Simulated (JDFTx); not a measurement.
Runs of JDFTx 1.7.0 (patched build) on ScS. The structure is cubic, space group Fm-3m (No. 225). Conventional cell: a = 5.166 Å, b = 5.166 Å, c = 5.166 Å, α = 90.00°, β = 90.00°, γ = 90.00°. Sc (site symmetry m-3m) is surrounded by 6 S at 2.58 Å. S (site symmetry m-3m) is surrounded by 6 Sc at 2.58 Å. 

```csv
task,level,potentials or basis,smearing,local potential set to -Z/r beyond,further solve for the empty bands,gap on the mesh (eV),pressure (GPa)
single point,PBEsol,PseudoDojo-SR-PBEsol-0.4.1-standard with smoothed tails,gaussian 0.05 eV,6 bohr,yes,none,-1.3
single point,LDA,PseudoDojo-SR-LDA-0.4.1-standard with smoothed tails,gaussian 0.02 eV,6 bohr,yes,none,(a)
single point,BLYP,PseudoDojo-SR-PBE-0.5-standard with smoothed tails,fermi-dirac 0.05 eV,6 bohr,yes,none,8.6
single point,RPBE,PseudoDojo-SR-PBE-0.5-standard with smoothed tails,fermi-dirac 0.05 eV,6 bohr,yes,none,5.7
```

Alike in all rows: no spin polarisation; cell as given; k mesh 9 × 9 × 9; cutoff (eV) 1061.

Q: Fill in the values left out.

A: (a) -4.5.

Caveats: the potentials were made for another functional, which shifts forces and pressure (some runs); the empty levels aren't tightly converged (some runs).

A gap of «none» marks a metal or a gap under the smearing width.

Runs at the PBE level aren't shown here.

Wall times with 2 atoms in the input: LDA single point, 79 s; PBEsol single point, 82 s; BLYP single point, 82 s; RPBE single point, 83 s. They ran on one thread of Arm Neoverse V1. Launch command: `jdftx -c 1 -i ScS.in -o ScS.out`. Each time covers all that its run computed. The hosts were shared with other jobs.
